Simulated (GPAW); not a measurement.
The system is Al.

```xyz
1
Lattice="0.0000 2.0248 2.0248 2.0248 0.0000 2.0248 2.0248 2.0248 0.0000" Properties=species:S:1:pos:R:3 pbc="T T T"
Al    0.0000    0.0000    0.0000
```

```yaml
Program: GPAW 26.7.0
Task: relaxation of cell and atoms
Functional: PBEsol
Dispersion: D3(BJ)+ATM
Potentials_or_basis: PAW data sets generated in the run's folder for this functional
Cutoff: 600 eV
Basis: pw
k_mesh: 11 × 11 × 11
Occupations: fermi-dirac, width 0.05 eV
Spin: no spin polarisation
```

At the start: pressure -4.6 GPa; volume 16.60 Å³/atom.

Question: How do energy, volume and symmetry change on relaxing?

Answer: Over 4 steps the energy falls by 13.8 meV/atom and the volume is 15.69 Å³/atom (-5.5 %); space group Fm-3m (No. 225, to 0.05 Å).

The path:
| step | energy change (eV) | largest force (eV/Å) | pressure (GPa) | volume (Å³) |
| --- | --- | --- | --- | --- |
| 1 | 0.0000 | 0.0000 | -4.57 | 16.60 |
| 2 | -0.0080 | 0.0000 | -3.07 | 16.27 |
| 3 | -0.0137 | 0.0000 | 0.23 | 15.65 |
| 4 | -0.0138 | 0.0000 | -0.01 | 15.69 |

Final structure:
```
Al
1.0
     0.00000    1.98696    1.98696
     1.98696    0.00000    1.98696
     1.98696    1.98696    0.00000
Al
1
Direct
  0.00000 0.00000 0.00000
```

The cell as given is a measured one (16.60 Å³/atom); PBEsol+D3(BJ)+ATM puts the equilibrium volume -5.5 % from it, thermal expansion not counted.

Caveat: the real-space grid changes only in steps as the cell moves; pairwise dispersion overbinds metals, which lowers pressure and volume.

Cost: a run of the GPAW calculation behind this took 23 s on one thread of Arm Neoverse V1. The host was shared with other jobs, which can slow a run.
